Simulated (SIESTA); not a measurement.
**TiSi in SIESTA: the effect of Hubbard term**

The system is TiSi.

```
CELL_PARAMETERS angstrom
1.81618 -2.11762 0.00000
1.81618 2.11762 0.00000
0.00000 0.00000 3.80393
ATOMIC_POSITIONS crystal
Ti 0.50000 0.50000 0.00000
Si 0.00000 0.00000 0.50000
```

The cell comes from a database or a generator and needn't be the stable form of this composition.

Alike in all runs:

| Property | Result |
| --- | --- |
| Program | SIESTA 5.4.2 |
| Task | density of states |
| Functional | PBEsol |
| Potentials or basis | PseudoDojo 0.4 standard (PBEsol files) |
| Basis | DZP (energy shift 0.003 Ry; two zetas on semicore shells) |
| Grid cutoff | 800 Ry |
| Energy shift | 0.003 Ry |
| k mesh | 8 × 8 × 5 |
| Occupations | fermi-dirac, width 0.05 eV |
| Spin | no spin polarisation |
| Hubbard projector method | 1 |
| U from the first cycle | yes |
| broadening (eV) | 0.05 eV |
| window from (eV) | -15 eV |
| window to (eV) | 15 eV |
| energy points | 201 |

| Hubbard term | pressure (GPa) |
| --- | --- |
| none | -3.6 |
| Ti d U = 2 eV | 0.6 |
| Ti d U = 4 eV | 5.6 |
| Ti d U = 6 eV | ? |

What does the run with Hubbard term Ti d U = 6 eV give?

Pressure 11.6 GPa.

Worked out: A straight line through the other rows of the pressure, of slope 2.3 GPa per eV, extrapolates to 10.1 GPa, against the run's 11.6.

Caveats: the basis of atomic orbitals isn't converged, which shifts pressures, moduli and gaps; U without spin polarisation on a metal has little footing (some runs); the U is typed as a test and isn't derived for this compound (some runs).

Cost: 4 timed runs behind this (inputs of 2 atoms) needed 2 to 13 min of wall time each, on one thread of Intel Xeon Platinum 8259CL (Skylake/Cascade Lake). Launch command of the longest: `siesta < TiSi.fdf > TiSi.out 2>&1`. The hosts were shared, so the times are rough.
